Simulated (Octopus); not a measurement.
Write the native input for Octopus 16.4 that does the following.

```
Task                    : single point
Functional              : PBE
Potentials or basis     : pseudodojo_pbe (PseudoDojo 0.5, PBE)
Grid spacing            : 0.126 × 0.126 × 0.130 Å
k mesh                  : 10 × 10 × 8
Occupations             : fermi-dirac, width 0.05 eV
Spin                    : no spin polarisation
Eigensolver             : chebyshev_filter
k-point symmetries used : yes
ConvRelDens             : 3e-07
ExtraStates             : 9
DerivativesOrder        : 8
```

ScB2:

```xyz
3
Lattice="3.1500 0.0000 0.0000 -1.5750 2.7280 0.0000 0.0000 0.0000 3.5200" Properties=species:S:1:pos:R:3 pbc="T T T"
Sc    0.0000    0.0000    0.0000
B     1.5750    0.9093    1.7600
B     0.0000    1.8187    1.7600
```

One way to write it, as run:

inp

```
CalculationMode = gs
UnitsOutput = eV_Angstrom
PeriodicDimensions = 3
ExperimentalFeatures = yes
PseudopotentialSet = pseudodojo_pbe
%LatticeParameters
 1*angstrom | 1*angstrom | 1*angstrom
%
%LatticeVectors
 3.15 | 0 | 0
 -1.575 | 2.7279800219 | 0
 0 | 0 | 3.52
%
%ReducedCoordinates
 "Sc" | 0 | 0 | 0
 "B" | 0.6666666667 | 0.3333333333 | 0.5
 "B" | 0.3333333333 | 0.6666666667 | 0.5
%
%Spacing
 0.12600000*angstrom | 0.12600000*angstrom | 0.13037037*angstrom
%
DerivativesOrder = 8
%KPointsGrid
 10 | 10 | 8
%
KPointsUseSymmetries = yes
XCFunctional = gga_x_pbe + gga_c_pbe
SmearingFunction = fermi_dirac
Smearing = 0.05*eV
ExtraStates = 9
Eigensolver = chebyshev_filter
ConvRelDens = 3e-7
MaximumIter = 120
```

Potentials or basis: pseudodojo_pbe (PseudoDojo 0.5, PBE).

Launch:

```console
$ OMP_NUM_THREADS=1 octopus > out.log
```

Results of the run:

```
Band gap on the k mesh : none (metal or under the smearing width)
```

Run time: 5.3 min on 1 thread of Arm Neoverse V2 (shared host), peak memory 1.2 GiB.
